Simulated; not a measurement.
Crystal: MgGeP2.

```xyz
8
Lattice="-2.8220 2.8220 5.3120 2.8220 -2.8220 5.3120 2.9372 2.9372 -5.3120" Properties=species:S:1:pos:R:3 pbc="T T T"
Ge    0.0576    2.8796    2.6560
Ge    0.0000    0.0000    0.0000
P    -1.4075    1.5863    3.9840
P     4.3448    1.3509   -1.3280
P     1.2933    1.4651    1.3280
P     1.6439    1.4721    6.6400
Mg    2.8796    0.0576    2.6560
Mg    0.0000    0.0000    5.3120
```

The cell comes from a database or a generator and needn't be the stable form of this composition.

The cell isn't the ideal one: strained by +4 %.

```yaml
Program: an electronic-structure code
Task: relaxation of the atoms
Functional: PBE
Potentials_or_basis: built-in PAW
Cutoff: "420 eV (not typed: the program's choice for these potentials)"
k_mesh: 5 × 5 × 5
Occupations: fermi-dirac, width 0.05 eV
Spin: no spin polarisation
```

At the start: volume 22.02 Å³/atom.

Task: Where does the relaxation end?

Result: Over 5 steps the energy falls by 4.5 meV/atom; space group Fdd2 (No. 43, to 0.05 Å).

The path:
```
step  energy change (eV)  largest force (eV/Å)
   1              0.0000                0.4341
   2             -0.0322                0.1655
   3             -0.0355                0.0244
   4             -0.0361                0.0135
   5             -0.0361                0.0006
```

Final structure:
```xyz
8
Lattice="-2.8220 2.8220 5.3120 2.8220 -2.8220 5.3120 2.9372 2.9372 -5.3120" Properties=species:S:1:pos:R:3 pbc="T T T"
Ge    0.0576    2.8796    2.6599
Ge    0.0000    0.0000    0.0039
P    -1.3923    1.5711    3.9620
P     4.3296    1.3661   -1.3501
P     1.3085    1.4499    1.3059
P     1.6287    1.4873    6.6180
Mg    2.8796    0.0576    2.6962
Mg    0.0000    0.0000    5.3523
```

Caveat: the thresholds are loose for stress.

The PBE relaxation behind this (8 atoms in its input) needed 28 s of wall time on 4 threads of Arm Neoverse V1, with a peak memory of 0.59 GiB. Command: `dft run input.yaml --threads 4 --pin off --max-ram 11264MiB --backend cpu --events-out ev --progress --plain --runs-dir out`. The host was shared, and the program was a development build.
